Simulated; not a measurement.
# Straining TiO2

Level of theory: DFT r2SCAN+U, scalar-relativistic, plane waves, PAW. Run with 500 eV cutoff, 6×6×8 k-mesh, Gaussian smearing of 0.02 eV, no spin polarisation, U_eff Ti 4.0 eV on d shells.

Reference structure (relaxed):

```
Ti O
1.0
     4.59734    0.00000    0.00000
     0.00000    4.59734    0.00000
     0.00000    0.00000    2.99318
Ti O
2 4
Direct
  0.50000 0.50000 0.00000
  0.00000 0.00000 0.50000
  0.69483 0.69483 0.50000
  0.80517 0.19483 0.00000
  0.19483 0.80517 0.00000
  0.30517 0.30517 0.50000
```

Deformation: biaxial strain in the a-b plane, with the length and tilt of c and the atoms relaxed, all within the symmetry that the strain leaves. Energies are extrapolated to zero smearing. Stress is positive in compression, on the Cartesian axes of the cell above. Gaps are generalised Kohn–Sham gaps over the whole zone.

Strains computed: -4.5, -3.0, -1.5, +1.5, +3.0, +4.5 %.

Q: At which strain does the energy stand 46.1 meV/atom over the relaxed crystal with σxx = -14.22, σyy = -14.22, σzz = 0.00 GPa?

A: +4.5 %. The gap there is 2.69 eV against 2.70 unstrained.

Cost: 7 runs of about 9.4 core-minutes in all, on Arm Neoverse V1 (shared hosts).